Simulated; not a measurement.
Crystal: RbLuSe2.

```xyz
4
Lattice="2.0647 1.1921 7.8713 -2.0647 1.1921 7.8713 0.0000 -2.3841 7.8713" Properties=species:S:1:pos:R:3 pbc="T T T"
Lu    0.0000    0.0000   11.8070
Rb    0.0000    0.0000    0.0000
Se    0.0000    0.0000   18.1405
Se    0.0000    0.0000    5.4735
```

- Program: an electronic-structure code
- Task: single point
- Functional: PBE
- Potentials or basis: built-in PAW
- Cutoff: 420 eV (not typed: the program's choice for these potentials)
- k mesh: 8 × 8 × 8
- Occupations: fermi-dirac, width 0.05 eV
- Spin: no spin polarisation

On this cell: pressure 1.3 GPa; largest force 0.022 eV/Å; band gap on the k mesh 1.91 eV, indirect (least direct gap 2.68 eV).

The same run follows on a disturbed copy (atoms moved at random, drawn with an rms of 0.05 Å):

```xyz
4
Lattice="2.0647 1.1921 7.8713 -2.0647 1.1921 7.8713 0.0000 -2.3841 7.8713" Properties=species:S:1:pos:R:3 pbc="T T T"
Lu    0.0040   -0.0028   11.7447
Rb   -0.0173   -0.0142    0.0021
Se    0.0271    0.0121   18.1660
Se    0.0154    0.0002    5.5154
```

Problem. What changes?

Solution. The energy moves by +11.4 meV/atom; pressure 1.2 GPa; largest force 0.914 eV/Å; band gap on the k mesh 1.85 eV, indirect (least direct gap 2.63 eV).

Forces on the atoms (eV/Å):
```
Lu   0.080  0.046  0.909
Rb   0.050  0.027 -0.092
Se  -0.105 -0.071 -0.328
Se  -0.025 -0.002 -0.489
```

Stress tensor (GPa, compression positive):
```
1.33 0.08 0.15
0.08 1.22 0.11
0.15 0.11 1.20
```

Caveats: spin-orbit coupling is left out, which moves the levels of the heavy elements.

A k mesh can miss the band edges.

Run times: of two timed runs behind this (PBE single point; inputs of 4 atoms), the shorter needed 9.2 s of wall time and the longer 62 s, on 2 threads of Arm Neoverse V1. Launch command: `dft run input.yaml --threads 2 --pin off --max-ram 5120MiB --backend cpu --events-out ev --progress --plain --runs-dir out`. The hosts were shared with other jobs. The program was a development build.
